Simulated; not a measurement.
CuCl2:

```
Cu Cl
1.0
     4.52065    0.00000    0.00000
     0.00000    4.52065    0.00000
     0.00000    0.00000    4.31771
Cu Cl
1 2
Cartesian
  0.0000 0.0000 0.0000
  0.0000 2.2603 0.0000
  2.2603 0.0000 0.0000
```

Measurements of this composition are mostly on another form, of space group No. 12.

```yaml
Program: an electronic-structure code
Task: relaxation of cell and atoms
Functional: r2SCAN
Potentials_or_basis: built-in PAW
Cutoff: "500 eV (not typed: the program's choice for these potentials)"
k_mesh: 6 × 6 × 6
Occupations: fermi-dirac, width 0.05 eV
Spin: no spin polarisation
Hubbard_terms: Cu d U = 3 eV
```

At the start: volume 29.41 Å³/atom.

**Question.** Where does the relaxation end?

**Answer.** It ends after 8 steps and the volume is 26.86 Å³/atom (-8.7 %); space group P4/mmm (No. 123, to 0.05 Å).

Step by step:
```tsv
step	energy change (eV)	largest force (eV/Å)	volume (Å³)
1	0.0000	0.0000	88.24
2	-0.0022	0.0000	87.28
3	-0.0058	0.0000	84.25
4	-0.0077	0.0000	82.25
5	-0.0095	0.0000	79.46
6	-0.0098	0.0000	80.30
7	-0.0097	0.0000	80.59
8	-0.0088	0.0000	80.59
```

Final structure:
```cif
data_structure
_symmetry_space_group_name_H-M 'P 1'
_symmetry_Int_Tables_number 1
_cell_length_a 4.5008
_cell_length_b 4.5008
_cell_length_c 3.9782
_cell_angle_alpha 90.000
_cell_angle_beta 90.000
_cell_angle_gamma 90.000
_cell_volume 80.59
loop_
_atom_site_label
_atom_site_type_symbol
_atom_site_fract_x
_atom_site_fract_y
_atom_site_fract_z
_atom_site_occupancy
Cu1 Cu 0.00000 0.00000 0.00000 1
Cl1 Cl 0.00000 0.50000 0.00000 1
Cl2 Cl 0.50000 0.00000 0.00000 1
```

Caveat: the plane-wave basis is chosen anew once the cell has moved, so the energies of steps on either side of that aren't comparable; an odd number of electrons without spin polarisation forces a metal; a magnetic or distorted state may lie lower; the run has no spin polarisation; U without spin polarisation on a metal has little footing; the PAW data sets come from PBE, with cores solved anew for the run's functional, which leaves a small shift of forces and pressure.

The r2SCAN+U cell relaxation behind this (3 atoms in its input) needed 61 s (wall time) on 2 threads of Arm Neoverse V1, with a peak memory of 0.63 GiB. The command was `dft run input.yaml --threads 2 --pin off --max-ram 5632MiB --backend cpu --events-out ev --progress --plain --runs-dir out`. The host was shared, and the program was a development build.
